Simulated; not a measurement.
Formation energy of GdTiGe

Method: PBE, scalar-relativistic; collinear spin; PAW, 420 eV, Γ-centred 8×8×4 mesh, 0.05 eV Gaussian smearing. The datasets are the program's generated set soft_2.

The chain of runs began from a cell as deposited in COD, expanded in volume.

Symmetry: P4/nmm, No. 129, tetragonal system. Conventional cell: a = 4.070 Å, b = 4.070 Å, c = 7.808 Å, α = 90.00°, β = 90.00°, γ = 90.00°. Gd (site symmetry 4mm) has 5 Ge at 3.00 to 3.26 Å and 4 Ti at 3.38 Å as nearest neighbours. Ti (site symmetry -4m2) is surrounded by 4 Ge at 2.75 Å and 4 Ti at 2.88 Å. Ge (site symmetry 4mm) has 4 Ti at 2.75 Å and 4 Gd at 3.00 Å as nearest neighbours. (Shells end 15 % past the nearest neighbour.)

The elements were computed in their standard states with the same datasets, cutoff and functional. The compound's run is ferromagnetic, with site spin moments Gd 7.12; Ti -0.48 μB. Absolute energies hang on the potentials; compare differences alone.

Energy of the relaxed cell (6 atoms, smearing extrapolated to zero): -32257.914 eV. Elements, in eV/atom: Gd -9332.227, Ti -2499.667, Ge -4294.984.

**Question.** What is the formation energy?

**Answer.** [-32257.914 − (2 × -9332.227 + 2 × -2499.667 + 2 × -4294.984)] / 6 = -0.69 eV/atom, or -67 kJ per mole of atoms.

The value is for 0 K, without zero-point energy. A negative value shows stability against the elements alone, not against other compounds or structures.

Without a U the 4f levels of Gd lie too near the Fermi level, so their share of the states there, and what hangs on it, is overstated. Spin–orbit coupling, which matters for such heavy elements, is left out. The run wasn't fully tested for a lower electronic state. Site moments are of spin, integrated over atomic spheres.

Time and hardware: the run behind this (6 atoms in its input, 2 SCF iterations) needed 70 s (wall time) on 4 threads of Intel Xeon Platinum 8259CL (Skylake/Cascade Lake), with a peak memory of 1.7 GiB. Command: `dft run input.yaml --threads 4 --pin off --max-ram 8192MiB --backend cpu --events-out ev --progress --plain --runs-dir out`. The host was shared, and the program was a development build.
